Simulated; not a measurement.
**Al: the effect of functional**

The system is Al.

```
Al
1.0
     0.00000    2.01122    2.01122
     2.01122    0.00000    2.01122
     2.01122    2.01122    0.00000
Al
1
Cartesian
  0.0000 0.0000 0.0000
```

The cell isn't the ideal one: volume scaled by 0.98.

Alike in all runs:

```yaml
Program: an electronic-structure code
Task: single point
Potentials_or_basis: all-electron LAPW, scalar-relativistic
Basis_error_allowed: 0.001 eV/atom
k_mesh: 11 × 11 × 11
Occupations: fermi-dirac, width 0.05 eV
Spin: no spin polarisation
```

| functional | cutoff | pressure (GPa) |
| --- | --- | --- |
| LDA | 134 eV (chosen from the basis error) | -2.2 |
| PBEsol | 133 eV (chosen from the basis error) | -0.3 |
| r2SCAN | 133 eV (chosen from the basis error) | ? |

Question: What does the run with functional r2SCAN give?

Answer: Pressure -1.6 GPa.

Wall-clock times: LDA single point, 2.7 s; r2SCAN single point, 2.9 s; PBEsol single point, 3.1 s. They ran on one thread of AMD EPYC 7R43 (Zen 3). This isn't a like-for-like benchmark. The hosts were shared, so the times are rough. The program was a development build.
